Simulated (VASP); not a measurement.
# LuHO2 (Pmn2_1) in VASP: single point with PBEsol

Aim: the single point of LuHO2 with PBEsol.

Everything below comes from runs of VASP 6.6.1. Logs are shortened: lines on timing, memory, paths and dates and some standing lists are left out, and cuts for length are marked.

**1. The crystal as given**

The structure is orthorhombic, space group Pmn2_1 (No. 31). Conventional cell: a = 3.359 Å, b = 4.729 Å, c = 5.306 Å, α = 90.00°, β = 90.00°, γ = 90.00°. Lu (site symmetry m) is surrounded by 6 O at 2.13 to 2.31 Å. Around H (site symmetry m) lie 1 O at 1.01 Å. Around O (site symmetry m) lie 1 H at 1.01 Å. O (site symmetry m) is surrounded by 1 H at 1.65 Å.

The cell comes from a database or a generator and needn't be the stable form of this composition.

**2. Single point, PBEsol**

Input file INCAR:

```
PREC = Accurate
ENCUT = 520
EDIFF = 1E-6
ISMEAR = 0
SIGMA = 0.01
LREAL = False
LASPH = True
NELM = 100
ALGO = Normal
ISIF = 2
LWAVE = False
LCHARG = True
GGA = PS
LELF = True
LVHAR = True
NBANDS = 48
```

Input file KPOINTS:

```
regular mesh
0
Gamma
  5 4 3
```

Input file POSCAR:

```
LuHO2
1.0
    3.3585100000      0.0000000000      0.0000000000
    0.0000000000      4.7290860000      0.0000000000
    0.0000000000      0.0000000000      5.3064980000
Lu H O
2 2 4
Direct
    0.0000000000      0.7214510000      0.9841290000
    0.5000000000      0.2785490000      0.4841290000
    0.5000000000      0.1876830000      0.9617110000
    0.0000000000      0.8123170000      0.4617110000
    0.5000000000      0.0151700000      0.8508170000
    0.0000000000      0.5155140000      0.6261180000
    0.0000000000      0.9848300000      0.3508170000
    0.5000000000      0.4844860000      0.1261180000
```

Potentials or basis: VASP PAW PBE potentials, release 64 (Lu, H, O).

The run is started by

```
> cat potpaw_PBE.64/Lu/POTCAR potpaw_PBE.64/H/POTCAR potpaw_PBE.64/O/POTCAR > POTCAR
> mpirun -np 1 vasp_std > vasp.out
```

OUTCAR:

```text
PREC = Accurate
   ENCUT = 520
   EDIFF = 1E-6
   ISMEAR = 0
   LREAL = False
   LASPH = True
   NELM = 100
   ISIF = 2
   GGA = PS

 ion  position               nearest neighbor table
   1  0.000  0.721  0.984-   6 2.13   8 2.15   8 2.15   5 2.29   5 2.29   7 2.31   2 3.77   2 3.77
                             2 3.77   2 3.77
   2  0.500  0.279  0.484-   8 2.13   6 2.15   6 2.15   7 2.29   7 2.29   5 2.31   1 3.77   1 3.77
                             1 3.77   1 3.77
   3  0.500  0.188  0.962-   5 1.01
   4  0.000  0.812  0.462-   7 1.01
   5  0.500  0.015  0.851-   3 1.01   1 2.29   1 2.29   2 2.31
   6  0.000  0.516  0.626-   1 2.13   2 2.15   2 2.15
   7  0.000  0.985  0.351-   4 1.01   2 2.29   2 2.29   1 2.31
   8  0.500  0.484  0.126-   2 2.13   1 2.15   1 2.15

  LATTYP: Found a simple orthorhombic cell.
 ALAT       =     3.3585100000
 B/A-ratio  =     1.4080904925
 C/A-ratio  =     1.5800155426

  Lattice vectors:

 A1 = (   3.3585100000,   0.0000000000,   0.0000000000)
 A2 = (   0.0000000000,   4.7290860000,   0.0000000000)
 A3 = (   0.0000000000,   0.0000000000,   5.3064980000)

Analysis of symmetry for initial positions (statically):
=====================================================================
 Subroutine PRICEL returns:
 Original cell was already a primitive cell.

 Routine SETGRP: Setting up the symmetry group for a
 simple orthorhombic supercell.

 Subroutine GETGRP returns: Found  4 space group operations
 (whereof  2 operations were pure point group operations)
 out of a pool of  8 trial point group operations.

The static configuration has the point symmetry C_1h.
 The point group associated with its full space group is C_2v.

Analysis of symmetry for dynamics (positions and initial velocities):
=====================================================================
 Subroutine PRICEL returns:
 Original cell was already a primitive cell.

 Routine SETGRP: Setting up the symmetry group for a
 simple orthorhombic supercell.

 Subroutine GETGRP returns: Found  4 space group operations
 (whereof  2 operations were pure point group operations)
 out of a pool of  8 trial point group operations.

The dynamic configuration has the point symmetry C_1h.
 The point group associated with its full space group is C_2v.

 Subroutine INISYM returns: Found  4 space group operations
 (whereof  2 operations are pure point group operations),
 and found     1 'primitive' translations

----------------------------------------------------------------------------------------

                                     Primitive cell

  volume of cell :      84.2814

  direct lattice vectors                    reciprocal lattice vectors
     3.358510000  0.000000000  0.000000000     0.297751086  0.000000000  0.000000000
     0.000000000  4.729086000  0.000000000     0.000000000  0.211457351  0.000000000
     0.000000000  0.000000000  5.306498000     0.000000000  0.000000000  0.188448201

  length of vectors
     3.358510000  4.729086000  5.306498000     0.297751086  0.211457351  0.188448201

  position of ions in fractional coordinates (direct lattice)
     0.000000000  0.721451000  0.984129000
     0.500000000  0.278549000  0.484129000
     0.500000000  0.187683000  0.961711000
     0.000000000  0.812317000  0.461711000
     0.500000000  0.015170000  0.850817000
     0.000000000  0.515514000  0.626118000
     0.000000000  0.984830000  0.350817000
     0.500000000  0.484486000  0.126118000

  ion indices of the primitive-cell ions
   primitive index   ion index
                 1           1
                 2           2
                 3           3
                 4           4
                 5           5
                 6           6
                 7           7
                 8           8

----------------------------------------------------------------------------------------

 KPOINTS: regular mesh

Automatic generation of k-mesh.
 Grid dimensions read from file:
 generate k-points for:    5    4    3

 Generating k-lattice:

  Cartesian coordinates                     Fractional coordinates (reciprocal lattice)
     0.059550217  0.000000000  0.000000000     0.200000000  0.000000000  0.000000000
     0.000000000  0.052864338  0.000000000     0.000000000  0.250000000  0.000000000
     0.000000000  0.000000000  0.062816067     0.000000000  0.000000000  0.333333333

  Length of vectors
     0.059550217  0.052864338  0.062816067

  Shift w.r.t. Gamma in fractional coordinates (k-lattice)
     0.000000000  0.000000000  0.000000000

 Subroutine IBZKPT returns following result:
 ===========================================

 Found     18 irreducible k-points:

 Following reciprocal coordinates:
            Coordinates               Weight
  0.000000  0.000000  0.000000      1.000000
  0.200000  0.000000  0.000000      2.000000
  0.400000  0.000000  0.000000      2.000000
  0.000000  0.250000  0.000000      2.000000
  0.200000  0.250000  0.000000      4.000000
  0.400000  0.250000  0.000000      4.000000
[... 10 lines left out ...]
  0.200000  0.500000  0.333333      4.000000
  0.400000  0.500000  0.333333      4.000000
   k-points           NKPTS =     18   k-points in BZ     NKDIM =     18   number of bands    NBANDS=     48
   number of dos      NEDOS =    301   number of ions     NIONS =      8
   total plane-waves  NPLWV =  40320
   dimension x,y,z NGX =    28 NGY =   36 NGZ =   40
   dimension x,y,z NGXF=    56 NGYF=   72 NGZF=   80
   ions per type =               2   2   4
   NGX,Y,Z   is equivalent  to a cutoff of  13.86, 12.66, 12.53 a.u.
   NGXF,Y,Z  is equivalent  to a cutoff of  27.72, 25.31, 25.06 a.u.
 SYSTEM =  unknown system
   PREC   = accura    normal or accurate (medium, high low for compatibility)
   ISTART =      0    job   : 0-new  1-cont  2-samecut
   ICHARG =      2    charge: 1-file 2-atom 10-const
   ISPIN  =      1    spin polarized calculation?
   LNONCOLLINEAR =      F non collinear calculations
   LSORBIT =      F    spin-orbit coupling
   LASPH  =      T    aspherical Exc in radial PAW
   ENCUT  =  520.0 eV  38.22 Ry    6.18 a.u.   6.24  8.79  9.87*2*pi/ulx,y,z
   NELM   =    100;   NELMIN=  2; NELMDL= -5     # of ELM steps
   EDIFF  = 0.1E-05   stopping-criterion for ELM
   LREAL  =      F    real-space projection
   EDIFFG = 0.1E-04   stopping-criterion for IOM
   NSW    =      0    number of steps for IOM
   IBRION =     -1    ionic relax: 0-MD 1-quasi-New 2-CG
   NFREE  =      0    steps in history (QN), initial steepest desc. (CG)
   ISIF   =      2    stress and relaxation
   ISYM   =      2    0-nonsym 1-usesym 2-fastsym
   POTIM  = 0.5000    time-step for ionic-motion
   TEBEG  =    0.0;   TEEND  =   0.0 temperature during run
   PSTRESS=    0.0 pullay stress
   NELECT =      76.0000    total number of electrons
   NUPDOWN=      -1.0000    fix difference up-down
   EMIN   =  10.00;   EMAX   =-10.00  energy-range for DOS
   EFERMI =   0.00;   METHOD = LEGACY
   ISMEAR =     0;   SIGMA  =   0.01  broadening in eV -4-tet -1-fermi 0-gaus
   EFERMI_NEDOS =   21; number of points for ismear=-14 and -15
   IALGO  =     38    algorithm
   IMIX   =      4    mixing-type and parameters
     AMIX     =   0.40;   BMIX     =  1.00
     AMIX_MAG =   1.60;   BMIX_MAG =  1.00
  volume/ion in A,a.u.               =      10.54        71.09
  Fermi-wavevector in a.u.,A,eV,Ry     =   1.581620  2.988828 34.035259  2.501521
  Thomas-Fermi vector in A             =   2.681668
   LORBIT       =      0    0 simple, 1 ext, 2 COOP (PROOUT), +10 PAW based schemes
   GGA     = PS    functional components
   LHFCALC =     F    Hartree Fock is set to
   AEXX    =    0.0000 exact exchange contribution
   IVDW    =     0    specifies the selected vdW correction
   LEPSILON=     F    determine dielectric tensor
   LRPA    =     F    only Hartree local field effects (RPA)
 non-spin polarized calculation
 Gauss-broadening in eV      SIGMA  =   0.01
  energy-cutoff  :      520.00
  volume of cell :       84.28
 maximum number of plane-waves:      2286
 NGX is ok and might be reduce to    28
   NGX = 13   NGY = 17   NGZ = 19

 number of electron      75.9999996 magnetization

 Free energy of the ion-electron system (eV)
  ---------------------------------------------------
  ext. energy  EPLUGINS =         0.00000000
  ---------------------------------------------------
  free energy    TOTEN  =       -58.52638600 eV

  energy without entropy =      -58.52638600  energy(sigma->0) =      -58.52638600

 E-fermi :   0.9227     XC(G=0): -11.3431

 val. band max:        0.8317147464   @ k =   0.0000   0.0000   0.0000
 cond. band min:       5.1749415578   @ k =   0.0000   0.0000   0.0000
 fundamental gap:      4.3432268114
 Fermi energy:         0.9226679987

 k-point     1 :       0.0000    0.0000    0.0000
  band No.  band energies     occupation
      1     -52.2062      2.00000
      2     -52.1950      2.00000
      3     -23.4212      2.00000
      4     -23.3728      2.00000
      5     -23.0325      2.00000
      6     -22.9981      2.00000
[... 40 lines left out ...]
     47      10.4578      0.00000
     48      11.3747      0.00000

 k-point     2 :       0.2000    0.0000    0.0000
  band No.  band energies     occupation
      1     -52.1989      2.00000
      2     -52.1898      2.00000
      3     -23.3516      2.00000
      4     -23.2998      2.00000
      5     -23.0943      2.00000
      6     -23.0477      2.00000
[... 40 lines left out ...]
     47      11.7224      0.00000
     48      11.7680      0.00000

 k-point     3 :       0.4000    0.0000    0.0000
  band No.  band energies     occupation
      1     -52.1859      2.00000
      2     -52.1824      2.00000
      3     -23.4651      2.00000
      4     -23.4514      2.00000
      5     -23.1769      2.00000
      6     -23.1329      2.00000
[... 40 lines left out ...]
     47      11.7635      0.00000
     48      11.9782      0.00000

 k-point     4 :       0.0000    0.2500    0.0000
  band No.  band energies     occupation
      1     -52.2051      2.00000
      2     -52.1960      2.00000
      3     -23.3793      2.00000
      4     -23.3459      2.00000
      5     -23.0999      2.00000
      6     -23.0452      2.00000
[... 652 lines left out ...]
     47       9.8723      0.00000
     48      10.0082      0.00000

 k-point    17 :       0.2000    0.5000    0.3333
  band No.  band energies     occupation
      1     -52.1955      2.00000
      2     -52.1930      2.00000
      3     -23.3690      2.00000
      4     -23.3499      2.00000
      5     -23.1054      2.00000
      6     -23.0564      2.00000
[... 40 lines left out ...]
     47      10.4764      0.00000
     48      10.7782      0.00000

 k-point    18 :       0.4000    0.5000    0.3333
  band No.  band energies     occupation
      1     -52.1845      2.00000
      2     -52.1836      2.00000
      3     -23.4648      2.00000
      4     -23.4627      2.00000
      5     -23.1691      2.00000
      6     -23.1407      2.00000
[... 40 lines left out ...]
     47      11.1884      0.00000
     48      11.4962      0.00000

------------------------ aborting loop because EDIFF is reached ----------------------------------------

  FORCE on cell =-STRESS in cart. coord.  units (eV):
  Direction    XX          YY          ZZ          XY          YZ          ZX
  --------------------------------------------------------------------------------------
  -------------------------------------------------------------------------------------
  Total        1.9931710      2.0936910      2.1572727      0.0000000      0.0000000      0.0000000
  in kB       37.8898846     39.8007539     41.0094335      0.0000000      0.0000000      0.0000000
  external PRESSURE =      39.5666907 kB  Pullay stress =       0.0000000 kB

 VOLUME and BASIS-vectors are now :
 -----------------------------------------------------------------------------
  energy-cutoff  :      520.00
  volume of cell :       84.28
      direct lattice vectors                 reciprocal lattice vectors
     3.358510000  0.000000000  0.000000000     0.297751086  0.000000000  0.000000000
     0.000000000  4.729086000  0.000000000     0.000000000  0.211457351  0.000000000
     0.000000000  0.000000000  5.306498000     0.000000000  0.000000000  0.188448201

 POSITION                                       TOTAL-FORCE (eV/Angst)
 -----------------------------------------------------------------------------------
      0.00000      3.41180      5.22228         0.000000      0.097895      0.015090
      1.67925      1.31728      2.56903         0.000000     -0.097895      0.015090
      1.67925      0.88757      5.10332         0.000000      0.459757      0.344450
      0.00000      3.84152      2.45007         0.000000     -0.459757      0.344450
      1.67925      0.07174      4.51486         0.000000     -0.307561     -0.282768
      0.00000      2.43791      3.32249         0.000000      0.211857     -0.076771
      0.00000      4.65735      1.86161         0.000000      0.307561     -0.282768
      1.67925      2.29118      0.66924         0.000000     -0.211857     -0.076771
 -----------------------------------------------------------------------------------
    total drift:                                0.000000      0.000000     -0.000333

  FREE ENERGIE OF THE ION-ELECTRON SYSTEM (eV)
  ---------------------------------------------------
  free  energy   TOTEN  =       -58.5263859952 eV

  energy  without entropy=      -58.5263859952  energy(sigma->0) =      -58.52638600
```

Wall time 43 s (1 thread of Intel Xeon 6975P-C (Granite Rapids), shared host); peak memory 0.23 GiB.

What came out:

```
Free energy            : -58.5264 eV
Pressure               : 4.0 GPa
Largest force          : 0.574 eV/Å
Band gap on the k mesh : 4.34 eV, direct
```

Forces in eV/Å, atoms in the order of the input:
```
Lu   0.000  0.098  0.015
Lu   0.000 -0.098  0.015
H    0.000  0.460  0.344
H    0.000 -0.460  0.344
O    0.000 -0.308 -0.283
O    0.000  0.212 -0.077
O    0.000  0.308 -0.283
O    0.000 -0.212 -0.077
```

Stress tensor (GPa, compression positive):
```
3.79 0.00 0.00
0.00 3.98 0.00
0.00 0.00 4.10
```

Levels at points of the mesh, in eV from the valence-band top:
```
           k point  band 36  band 37  band 38  band 39  band 40  band 41
(0.00, 0.00, 0.00)    -0.26    -0.18     0.00     4.34     4.98     6.41
(0.00, 0.50, 0.00)    -0.47    -0.38    -0.27     5.75     6.26     7.13
```

Caveat: the PAW data sets were made with another functional, which shifts forces and pressure a little; spin-orbit coupling is left out, which moves the levels of the heavy elements. As with any semilocal functional, this PBEsol gap is likely too small.
